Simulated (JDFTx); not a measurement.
The system is SnS.

```xyz
4
Lattice="2.0740 -5.7400 0.0000 2.0740 5.7400 0.0000 0.0000 0.0000 4.1770" Properties=species:S:1:pos:R:3 pbc="T T T"
Sn    2.0740    4.3624    3.1327
Sn    2.0740   -4.3624    1.0442
S     2.0740    1.7335    3.1327
S     2.0740   -1.7335    1.0442
```

Measurements of this composition are mostly on another form, of space group No. 62.

- Program: JDFTx 1.7.0 (patched build)
- Task: relaxation of cell and atoms
- Functional: PBEsol
- Potentials or basis: PseudoDojo-SR-PBEsol-0.4.1-standard
- Cutoff: 980 eV
- Density cutoff: 7837 eV
- k mesh: 3 × 3 × 3
- Occupations: fermi-dirac, width 0.05 eV
- Spin: no spin polarisation

At the start: pressure -4.0 GPa; volume 24.86 Å³/atom.

Question: Where does the relaxation end?

Answer: Over 10 steps the energy falls by 42.0 meV/atom and the volume is 23.26 Å³/atom (-6.4 %); space group Cmcm (No. 63, to 0.05 Å).

Step by step:
| step | energy change (eV) | largest force (eV/Å) | pressure (GPa) | volume (Å³) |
| --- | --- | --- | --- | --- |
| 1 | 0.0000 | 0.4911 | -4.05 | 99.45 |
| 2 | -0.0411 | 0.3520 | -3.31 | 98.38 |
| 3 | -0.1316 | 0.2094 | -1.21 | 94.99 |
| 4 | -0.1624 | 0.1001 | -0.05 | 92.76 |
| 5 | -0.1648 | 0.0948 | -0.51 | 93.55 |
| 6 | -0.1674 | 0.0381 | -0.05 | 93.23 |
| 7 | -0.1678 | 0.0154 | 0.03 | 93.05 |
| 8 | -0.1678 | 0.0032 | 0.01 | 93.03 |
| 9 | -0.1678 | 0.0004 | 0.01 | 93.04 |
| 10 | -0.1678 | 0.0002 | 0.00 | 93.05 |

Final structure:
```
Sn S
1.0
     1.99954   -5.71914    0.00000
     1.99954    5.71914    0.00000
     0.00000    0.00000    4.06821
Sn S
2 2
Direct
  0.12937 0.87063 0.75000
  0.87063 0.12937 0.25000
  0.36005 0.63995 0.75000
  0.63995 0.36005 0.25000
```

Caveat: the k mesh is coarse (spacing up to 0.54 Å⁻¹), so the values aren't converged; the plane waves are those of the starting cell, so after so large a change of volume the result is rough.

The PBEsol cell relaxation behind this (4 atoms in its input) took 10 min of wall time on one thread of Arm Neoverse V1. Launch command: `jdftx -c 1 -i SnS.in -o SnS.out`. The host was shared with other jobs, which can slow a run.
